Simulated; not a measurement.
Level of theory: DFT PBE, scalar-relativistic, plane waves, PAW. Settings: cutoff 420 eV, Γ-centred meshes spaced at most about 0.3 Å⁻¹, and about 0.25 Å⁻¹ or finer for metals (2π included), Gaussian smearing. Spin is collinear in cells that carry moments; the others ran without spin or lost their moments.

Each guess is relaxed in cell and atoms at zero pressure, on a coarse mesh first where it starts far from rest and then on a converged one. The steps can't lower the symmetry of the start, but it can rise. Energies are static (0 K, no zero-point motion).

This guess for VH2 (collinear spin from parallel moments) isn't its lowest structure:

```
CELL_PARAMETERS angstrom
0.00000 3.04508 3.04508
3.04508 0.00000 3.04508
3.04508 3.04508 0.00000
ATOMIC_POSITIONS crystal
V 0.00000 0.00000 0.00000
V 0.25000 0.25000 0.25000
H 0.62500 0.62500 0.62500
H 0.12500 0.62500 0.62500
H 0.62500 0.62500 0.12500
H 0.62500 0.12500 0.62500
```

Task: What does it relax into?

Result: Fd-3m at 9.4 Å³/atom → Fd-3m (cubic Laves (C15) type) at 6.9 Å³/atom. Conventional cell: a = 5.483 Å. Around V lie 12 H at 2.27 Å and 4 V at 2.37 Å; around H lie 6 H at 1.94 Å and 6 V at 2.27 Å.

```cif
data_structure
_symmetry_space_group_name_H-M 'Fd-3m:1'
_symmetry_Int_Tables_number 227
_cell_length_a 5.4831
_cell_length_b 5.4831
_cell_length_c 5.4831
_cell_angle_alpha 90.000
_cell_angle_beta 90.000
_cell_angle_gamma 90.000
_cell_volume 164.85
loop_
_atom_site_label
_atom_site_type_symbol
_atom_site_symmetry_multiplicity
_atom_site_Wyckoff_symbol
_atom_site_fract_x
_atom_site_fract_y
_atom_site_fract_z
_atom_site_occupancy
V1 V 8 b 0.00000 0.00000 0.50000 1
H1 H 16 c 0.12500 0.12500 0.12500 1
```

Task: Compare it with the lowest VH2 structure at this level.

Result: It lies 0.89 eV/atom above the lowest of the 5 forms computed, a structure that the Crystallography Open Database (COD) lists, of the fluorite type. Space group Fm-3m (No. 225), cubic, a = 4.210 Å. Around V lie 8 H at 1.82 Å; H is surrounded by 4 V at 1.82 Å and 6 H at 2.11 Å. That form has 6.2 Å³/atom and no gap on its mesh, nor has the guess's end. Counting H atoms around V (those within 1.25 times the shortest such distance or 1.15 times the sum of covalent radii), the guess's end has V 12 and the lowest form has V 8.

With hydrogen, zero-point motion can shift such differences by 10 meV/atom or more. The magnetic state reached may not be the lowest. Some types were kept out of the candidates beforehand, so the set may lack a known form.
